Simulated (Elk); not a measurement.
# Al: the change of energy less reference with radius times cutoff

All-electron APW+lo DFT of a crystal at fixed atoms; convergence with one numerical setting: free energy less that at the reference value of the setting, and other results at the setting. The results are calculated, by Elk 11.2.3 patched.

Structure of every row (space group Fm-3m, No. 225):
```
Al
1.0
      0.0000     2.0240     2.0240
      2.0240     0.0000     2.0240
      2.0240     2.0240     0.0000
Al
1
Direct
  0.00000 0.00000 0.00000
```

Settings of every row: method all-electron APW+lo; functional PBE; relativity scalar; k mesh 12x12x12; filling fermi-dirac; smearing width 0.0272 eV; density cutoff 16 1/bohr; wave l max 10; potential l max 7; inner l max 3; radial mesh scale 2; empty states per atom 8; radial step 4; loop limit 120; potential tolerance 1e-06 hartree; point nuclei yes; added local orbitals none; energy tolerance 1e-05 hartree; reference radius times cutoff 10.

Atom:
| element | start moment (sign of the seed field) | sphere radius (Å) |
| --- | --- | --- |
| Al | 0 | 1.1642 |

Limits: convergence sweep; stock basis, no local orbital for empty d or f shells.

| row | radius times cutoff | energy less reference (meV/atom) |
| --- | --- | --- |
| 1 | 5 | 160.37 |
| 2 | 5.5 | ? |
| 3 | 7.5 | 5.35 |
| 4 | 8 | 2.46 |
| 5 | 8.5 | 1.09 |
| 6 | 10 | 0 |

Question: what energy less reference should row 2 give?

Worked fit of energy less reference. Measure energy less reference from the row at the highest cutoff, 0.00 meV/atom, and take the logarithm of what remains: 5 → 5.08, 7.5 → 1.68, 8 → 0.90, 8.5 → 0.09. A straight line through these is ln|rest| = 12.157 − 1.41 × cutoff, so the rest falls by a factor of e every 0.709 ; from 4 rows that is a rough guide, not a law, and the row at the highest cutoff isn't the limit itself. At 5.5  the line gives ln|rest| = 4.402, a rest of 81.61 meV/atom, and so 0.00 + 81.61 = 81.61 meV/atom.

The calculation gave 79.29 meV/atom. The fit lies 2.32 meV/atom (2.9 % of the value, 1.4 % of the column's range) above it; its largest miss of a shown row is 4.80 meV/atom.

Timing: 6 timed runs behind this took 6.9 to 19 s of wall time each (median 7.9 s), on one thread of Arm Neoverse N1 or Arm Neoverse V1 (where recorded). Some hosts were shared with other jobs.
